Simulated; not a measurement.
**Li3H4Rh: Coordination and ²H quadrupole coupling**

Cell: a Materials Project structure (computed, not necessarily an observed phase), atoms as given.

Space group Cmcm (No. 63); a = 3.7343, b = 8.8718, c = 8.7666 Å.

```
site  Wyckoff  site symmetry       x       y       z
 Li1       8f            m..  0.5000  0.3380  0.4296
 Li5       4c            m2m  0.5000  0.0121  0.2500
  H7       8f            m..  0.5000  0.5648  0.1228
 H11       8f            m..  0.5000  0.8330  0.3870
  Rh       4c            m2m  0.5000  0.7032  0.2500
```

One atom of each set is listed; the run and its k-mesh use a cell of 16 atoms with edges of 4.81, 4.81, 8.77 Å.

All values are calculated (DFT, PBE, plane waves and PAW, scalar-relativistic, 420 eV cutoff, Γ-centred 9×9×4 k-points, Fermi–Dirac smearing 0.05 eV), not measured.

Q(²H) = 2.858 mb.

(1) Order the H environments from the weakest to the strongest quadrupole coupling.
A. H7: 1 Rh at 1.66 Å, 2 Li at 1.90–2.06 Å; also 2 Li at 2.22 Å
B. H11: 1 Rh at 1.66 Å, 3 Li at 1.90–1.99 Å; also 1 Li at 2.21 Å

Results:

(1) B (0.058 MHz, η = 0.28), A (0.073 MHz, η = 0.19).

At H11 and H7 V_zz points along its shortest bond, to Rh (within 1°) in each case. Like point charges on the first shell alone (each adding as 1/d³) would give the same order.

Without spin–orbit coupling (the program notes it for Rh) the gradients can shift by some per cent, and by up to a factor of two, as the program warns. With a gap of 0.6 eV on this mesh, small gradients can still move by 0.1 × 10²¹ V/m² or more as the k-mesh gets denser.

Run time: a run of the calculation behind this (16 atoms in its input) took 30 s on one thread of Arm Neoverse V2. Launch command: `dft run input.yaml --threads 1 --pin off --max-ram 2560MiB --backend cpu --events-out ev --progress --plain --runs-dir out`. The host was shared with other jobs. The program was a development build.
